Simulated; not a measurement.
**CsI under changes of volume**

One of the cells (47.619 Å³/atom); the others are scaled copies at fixed shape and fractional positions:

```
Cs I
1.0
     4.56670    0.00000    0.00000
     0.00000    4.56670    0.00000
     0.00000    0.00000    4.56670
Cs I
1 1
Direct
  0.00000 0.00000 0.00000
  0.50000 0.50000 0.50000
```

* Program: an electronic-structure code
* Functional: LDA
* Potentials or basis: built-in PAW
* Cutoff: 420 eV (not typed: the program's choice for these potentials)
* k mesh: 5 × 5 × 5
* Occupations: fermi-dirac, width 0.1 eV
* Spin: spin-orbit coupling, no magnetisation

| volume (Å³/atom) | energy over the lowest point (meV/atom) | pressure (GPa) | gap on the mesh (eV) |
| --- | --- | --- | --- |
| 44.762 | 0.00 | -0.7 | 3.47 |
| 45.714 | 5.03 | -1.0 | 3.41 |
| 46.666 | 11.48 | -1.2 | 3.34 |
| 47.619 | ? | ? | ? |
| 48.571 | 27.98 | -1.6 | 3.22 |
| 49.523 | 37.69 | -1.7 | 3.17 |
| 50.476 | 48.22 | -1.8 | 3.11 |

Q: What does the run at 47.619 Å³/atom give?

A: Energy over the lowest point 19.19 meV/atom; pressure -1.4 GPa; gap on the mesh 3.28 eV.

Worked out: A Birch-Murnaghan fit of order 3 (a polynomial in V^(-2/3)) to the other rows has no minimum within the range. It gives 19.20 meV/atom at 47.619 Å³/atom, against the run's 19.19, and -dE/dV = -1.4 GPa, against -1.4. A straight line through the other rows of the gap, of slope -3 eV per unit of ln V (its deformation potential), gives 3.28 eV, against the run's 3.28.

Energies are extrapolated to zero smearing.

Caveats: odd divisions of the mesh miss points on the zone boundary, where band edges often lie, so the gap on the mesh can be too wide; the PAW data sets come from PBE, with cores solved anew for the run's functional, which leaves a small shift of forces and pressure.

Cost: 7 timed runs behind this (LDA single point with spin-orbit coupling; inputs of 2 atoms) needed 6.2 to 11 s of wall time each (median 7.2 s), on 2 threads of Intel Xeon at 2.5 GHz (Skylake/Cascade Lake). Launch command: `dft run input.yaml --threads 2 --pin off --max-ram 5632MiB --backend cpu --events-out ev --progress --plain --runs-dir out`. The hosts were shared with other jobs. The program was a development build.
